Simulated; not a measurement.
# Mg₃As₂ at several levels of theory

One geometry, relaxed with PBE, and single points on it; plane waves with PAW potentials, scalar-relativistic unless the row names spin-orbit coupling. No spin polarisation. Meshes are on the primitive cell of 5 atoms. Gaps are the least over mesh and band path; pressure is positive in compression. Smearing is Gaussian, 0.02 eV.

```cif
data_structure
_symmetry_space_group_name_H-M 'P-3m1'
_symmetry_Int_Tables_number 164
_cell_length_a 4.2957
_cell_length_b 4.2957
_cell_length_c 6.7653
_cell_angle_alpha 90.000
_cell_angle_beta 90.000
_cell_angle_gamma 120.000
_cell_volume 108.11
loop_
_atom_site_label
_atom_site_type_symbol
_atom_site_symmetry_multiplicity
_atom_site_Wyckoff_symbol
_atom_site_fract_x
_atom_site_fract_y
_atom_site_fract_z
_atom_site_occupancy
Mg1 Mg 1 a 0.00000 0.00000 0.00000 1
Mg2 Mg 2 d 0.33333 0.66667 0.64139 1
As1 As 2 d 0.33333 0.66667 0.23073 1
```

| level | cutoff (eV) | k mesh | gap (eV) | pressure (GPa) | rough cost with bands (core-min) |
| --- | --- | --- | --- | --- | --- |
| PBE | 420 | 9×9×4 | 0.86 | 0.0 | 1.2 |

**Question.** What do r2SCAN, PBE with spin-orbit coupling, LDA give on the same cell?

**Answer.**
```tsv
level	cutoff (eV)	k mesh	gap (eV)	pressure (GPa)	rough cost with bands (core-min)
r2SCAN	500	9×9×4	1.41	-1.4	2
PBE with spin-orbit coupling	420	9×9×4	0.83	0.0	3
LDA	420	9×9×4	0.70	-3.4	1.2
```

Hardware for the timed runs behind this: one thread of Arm Neoverse V1. The hosts were shared, and the program was a development build.
